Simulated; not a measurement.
# BaO: the effect of functional

BaO:

```xyz
2
Lattice="0.0000 2.7862 2.7862 2.7862 0.0000 2.7862 2.7862 2.7862 0.0000" Properties=species:S:1:pos:R:3 pbc="T T T"
Ba    0.0000    0.0000    0.0000
O     2.7862    2.7862    2.7862
```

The cell isn't the ideal one: volume scaled by 1.04.

Alike in all runs:

- Program: an electronic-structure code
- Task: single point
- Potentials or basis: all-electron LAPW, scalar-relativistic
- Cutoff: 192 eV (chosen from the basis error)
- Basis error allowed: 0.001 eV/atom
- k mesh: 8 × 8 × 8
- Occupations: fermi-dirac, width 0.05 eV
- Spin: no spin polarisation

Task: One run gave: gap on the mesh 1.96 eV; pressure -5.4 GPa. Which functional did it use?
A. PBEsol
B. LDA
C. r2SCAN

Result: B.

```csv
functional,gap on the mesh (eV),pressure (GPa)
LDA,1.96,-5.4
PBEsol,2.00,-3.1
r2SCAN,2.42,-1.1
```

Caveats: spin-orbit coupling is left out, which moves the levels of the heavy elements.

A k mesh can miss the band edges.

Runs at the PBE level aren't shown here.

Wall times with 2 atoms in the input: LDA single point, 3.1 s; PBEsol single point, 3.3 s; r2SCAN single point, 4.7 s. They ran on one thread of Intel Xeon 6975P-C (Granite Rapids). This isn't a like-for-like benchmark. The hosts were shared, and the program was a development build.
